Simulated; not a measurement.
Energy ranking of TlBiS2 structures

These are results of an electronic-structure code, DFT PBEsol, scalar-relativistic, plane waves, PAW, not measurements. Settings: cutoff 420 eV, Γ-centred meshes no coarser than 0.19 Å⁻¹ for metals and 0.3 Å⁻¹ for insulators (2π included), Gaussian smearing.

These are static lattice energies at zero pressure. Only the structures computed here compete, so a lower one can exist. The k mesh leaves about 4 meV/atom of noise in metals. Spin–orbit coupling is left out. No run is spin-polarised.

| # | started from | space group | atoms | V (Å³/atom) | ΔE (meV/atom) | gap on mesh (eV) |
| --- | --- | --- | --- | --- | --- | --- |
| 1 | database cell | R-3m (No. 166) | 4 | 26.1 | 0 | 0.16 |
| 2 | MAX phase (211) type | P6_3/mmc (No. 194) | 8 | 26.1 | 2 | 0.33 |
| 3 | database cell | I4_1/amd (No. 141) | 8 | 25.4 | 105 | 0.00 |
| 4 | database cell | P4/mmm (No. 123) | 4 | 24.5 | 162 | 0.00 |
| 5 | chalcopyrite type, changed | I-42d (No. 122) | 8 | 29.4 | 231 | 0.18 |

The first two are tied within the noise. The first: Space group R-3m (No. 166), trigonal, a = 4.085 Å, c = 21.711 Å. Around Tl lie 6 S at 3.13 Å; around Bi lie 6 S at 2.83 Å; around S lie 3 Bi at 2.83 Å and 3 Tl at 3.13 Å. Its energy against the elements is -0.427 eV/atom. Energies over the elements count from the lowest elemental structures computed at the same level, with no empirical corrections.

```xyz
4
Lattice="2.0423 1.1791 7.2370 -2.0423 1.1791 7.2370 0.0000 -2.3582 7.2370" Properties=species:S:1:pos:R:3 pbc="T T T"
Tl    0.0000    0.0000   10.8555
Bi    0.0000    0.0000    0.0000
S     0.0000    0.0000    5.6731
S     0.0000    0.0000   16.0380
```

The second: Space group P6_3/mmc (No. 194), hexagonal, a = 4.064 Å, c = 14.614 Å. Tl has 6 S at 3.14 Å; around Bi lie 6 S at 2.83 Å; S is coordinated by 3 Bi at 2.83 Å and 3 Tl at 3.14 Å.

Time and hardware: 11 of the runs behind this (inputs of 2 to 32 atoms) needed 1.1 s to 17 min of wall time each (median 1.8 min), on 1 to 8 threads of Arm Neoverse V1 or Arm Neoverse V2 (where recorded). Some hosts were shared, so the times are rough. The program was a development build.
